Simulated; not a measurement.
## LiGaO2: what symmetry allows forces and stress to be

```yaml
crystal:
  lattice:
    - [1.45565, 0.84042, 4.82200]
    - [-1.45565, 0.84042, 4.82200]
    - [0.00000, -1.68084, 4.82200]
  atoms:
    - { symbol: Li, position: [0.02975, 0.02975, 0.94051] }
    - { symbol: Ga, position: [0.50000, 0.50000, 0.50000] }
    - { symbol: O, position: [0.24170, 0.24170, 0.24170] }
    - { symbol: O, position: [0.75830, 0.75830, 0.75830] }
```

All numbers below come from an electronic-structure code, DFT PBE, scalar-relativistic, plane waves, PAW.

Cutoff 420 eV; k points 9×9×9 on the computed 4-atom cell (Γ-centred); Gaussian smearing, width 0.02 eV; no spin polarisation.

This distorted cell has space group Cm, with 2 operations.

Question: Without a calculation: in which directions can each atom feel a force?

Answer: A force must be left unchanged by every operation that keeps its atom in place, so it lies in the space that those operations leave fixed. Atoms that the group maps onto each other feel forces of one size.
```csv
atom,site symmetry,operations at the site,equivalent to atom,allowed force (Cartesian)
Li1,m,2,1,"in the plane normal to (1.00, 0.00, 0.00)"
Ga2,m,2,2,"in the plane normal to (1.00, 0.00, 0.00)"
O3,m,2,3,"in the plane normal to (1.00, 0.00, 0.00)"
O4,m,2,4,"in the plane normal to (1.00, 0.00, 0.00)"
```

That leaves 8 independent force components of 12, tied by 2 conditions that the forces sum to zero, so 6 remain. A relaxation in this cell that keeps the symmetry moves the atoms in these directions alone.

Question: And the stress tensor?

Answer: It must be invariant under the point group, which leaves 4 independent components: xz, xy vanish.

Question: Do the computed values obey this?

Answer: Yes. Forces (eV/Å):
```
Li1  0.000 -0.162  0.010
Ga2  0.000  0.067  0.002
O3   0.000  0.070  0.252
O4   0.000  0.025 -0.264
```

Stress (GPa, compression positive, xx yy zz yz xz xy): 6.66 6.97 5.50 -0.13 0.00 0.00. The program imposes the same operations on density, forces and stress, so this confirms the analysis and is no independent test of the calculation.

The PBE single point behind this (4 atoms in its input) took 23 s of wall time on one thread (processor not recorded). Command: `dft run input.yaml --threads 1 --pin off --max-ram 1331MiB --backend cpu --events-out ev --progress --plain --runs-dir out`. The program was a development build.
